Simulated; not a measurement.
# TiNi: equation of state with HSE06

TiNi:

```
CELL_PARAMETERS angstrom
2.98807 0.00000 0.00000
0.00000 2.98807 0.00000
0.00000 0.00000 2.98807
ATOMIC_POSITIONS crystal
Ni 0.00000 0.00000 0.00000
Ti 0.50000 0.50000 0.50000
```

The cell comes from a database or a generator and needn't be the stable form of this composition.

```yaml
Program: an electronic-structure code
Task: equation of state
Functional: HSE06
Potentials_or_basis: built-in PAW
Cutoff: 420 eV
Density_cutoff: 1680 eV
k_mesh: 6 × 6 × 6
Occupations: fermi-dirac, width 0.05 eV
Spin: collinear spin, ferromagnetic start
Starting_moments: "[1.0, 1.0] μB"
```

```json
{
  "Equilibrium volume": "13.83 Å³/atom (rough: see the caveat)",
  "Bulk modulus": "156 GPa (rough)"
}
```

Energy against volume, from the lowest point:
```tsv
volume (Å³/atom)	energy (meV/atom)
12.539	67.18
12.806	40.16
13.073	20.36
13.340	7.21
13.606	0.00
```

All runs of the series together: 9.1 min on 2 threads of AMD EPYC 7R13 Processor (Zen 3), with other jobs on the host.

Caveat: the magnetic or orbital state may not be the lowest; the minimum lies near or beyond the end of the volumes run; the PAW data sets were made with another functional, which shifts forces and pressure a little.
